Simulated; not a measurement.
# Charge transition levels of the Br on the Se site in GeSe2, term by term

Level of theory: DFT PBE, scalar-relativistic, plane waves, PAW. (420 eV cutoff, 2×2×2 k-mesh, Gaussian smearing of 0.01 eV, collinear spin in charge 0 alone)

Host crystal, relaxed:

```cif
data_structure
_symmetry_space_group_name_H-M 'P 1'
_symmetry_Int_Tables_number 1
_cell_length_a 6.4647
_cell_length_b 6.4647
_cell_length_c 6.4647
_cell_angle_alpha 124.276
_cell_angle_beta 124.276
_cell_angle_gamma 82.741
_cell_volume 177.13
loop_
_atom_site_label
_atom_site_type_symbol
_atom_site_fract_x
_atom_site_fract_y
_atom_site_fract_z
_atom_site_occupancy
Ge1 Ge 0.75000 0.25000 0.50000 1
Ge2 Ge 0.00000 0.00000 0.00000 1
Se1 Se 0.64003 0.62500 0.51503 1
Se2 Se 0.37500 0.89003 0.01503 1
Se3 Se 0.87500 0.35997 0.98497 1
Se4 Se 0.10997 0.12500 0.48497 1
```

The Br on the Se site was set at (0.640, 0.625, 0.515) of the host cell, in a supercell of 48 sites (1417 Å³), relaxed at fixed cell in each charge q. In charge -1 some atom moved by up to 0.6 Å, so the relaxed defect can differ in kind from the start: near the site, 2 Ge at 2.40 Å became 2 Ge at 2.53 Å (charge -1). The host's Kohn–Sham gap is 1.61 eV and its static dielectric constant 10.5 (mean). For each charge: the supercell's free energy over the neutral one with q electrons exchanged at the valence band top, F(q) − F(0) + qE_v; the image-charge term; and the term that aligns the potential far from the defect with the host's.

| q | F(q) − F(0) + qE_v (eV) | image charge (eV) | alignment (eV) |
| --- | --- | --- | --- |
| +1 | -1.227 | 0.177 | -0.056 |
| 0 | 0.000 | 0.000 | 0.000 |
| -1 | 1.045 | 0.177 | 0.010 |

Question: Add the terms and find the levels between neighbouring charges, ε(q/q′) = [A(q′) − A(q)]/(q − q′), with and without the two corrections.

Answer: A(q): -1.105 eV for +1, 0.000 eV for 0, 1.232 eV for -1.
| level | corrected (eV over E_v) | uncorrected (eV) |
| --- | --- | --- |
| (+1/0) | 1.11 | 1.23 |
| (0/-1) | 1.23 | 1.05 |

As a check, a point charge in a simple cubic cell of this volume has q²αe²/(2εL) = 0.174 q² eV (e² = 14.40 eV Å, α = 2.837, L = 11.23 Å); the shape of the real cell and the anisotropy of ε can change it somewhat. The term grows as q², so it pushes donor levels down and acceptor levels up.

Question: Which of these charges is lowest with the Fermi level at the valence band top, at mid-gap and at the conduction band bottom?

Answer: The line A(q) + qE_F that lies lowest gives the charge: +1 at E_F = 0.00 eV, +1 at E_F = 0.81 eV, -1 at E_F = 1.61 eV. Charges beyond those computed could lie lower near the band edges.

Question: The neutral defect forms at 0.68 eV with atoms taken from and returned to the elements. What are the formation energies at those three Fermi levels, and what share of sites would hold the defect at 1200 K with E_F at mid-gap, if the host still stood at that temperature?

Answer: E_f = E_f(0) + A(q) + qE_F = -0.43, 0.37, 0.30 eV. In the dilute limit the share is exp(−E_f/k_BT) = exp(−0.375/0.1034) = 0.027, leaving out degeneracy and vibrational entropy. A negative value marks a Fermi level that can't be reached at these chemical potentials: the defect would form first and pull it back. Both elements stand at their elemental potentials, a limit that the host or competing compounds often put out of reach. The small cell and the narrow Kohn–Sham gap leave errors of tenths of an eV or more, which change the share by orders of magnitude.

Cost: 4 runs of about 65 core-minutes in all, on AMD EPYC 9R45 (Zen 5) (shared hosts).